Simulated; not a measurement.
## Property card for HgPd

Computed with DFT PBE, scalar-relativistic, plane waves, PAW.

Plane waves to 420 eV, a k mesh through Γ of 14×14×12 on the computed 2-atom cell and Gaussian smearing (0.10 eV); no spin polarisation.

The structure is relaxed at this level of theory with its symmetry kept. Whether it is the stable form of this composition wasn't checked.

The structure is tetragonal, space group P4/mmm (No. 123). The conventional cell has a = 3.070 Å, b = 3.070 Å, c = 3.818 Å, α = 90.00°, β = 90.00°, γ = 90.00°. Hg (site symmetry 4/mmm) has 8 Pd at 2.89 Å and 4 Hg at 3.07 Å as nearest neighbours. Pd (site symmetry 4/mmm) has 8 Hg at 2.89 Å and 4 Pd at 3.07 Å as nearest neighbours.

```json
{
  "Volume per atom": "17.99 Å³",
  "Formation energy from the elements' standard states (Br, Hg as crystals; uncorrected)": "-0.182 eV/atom",
  "Kohn–Sham band gap": "none (metal)",
  "Density of states at the Fermi level": "0.52 states/eV per cell",
  "Bulk modulus": "116 GPa",
  "Its pressure derivative": "5.9",
  "Bader charges (e)": "Hg (1 in the cell) 0.09, Pd (1 in the cell) -0.09"
}
```

Spin-orbit coupling is left out, which matters for the bands of heavy elements.

Cost: 9 runs of about 3.7 core-minutes in all, on Arm Neoverse V2 (shared hosts).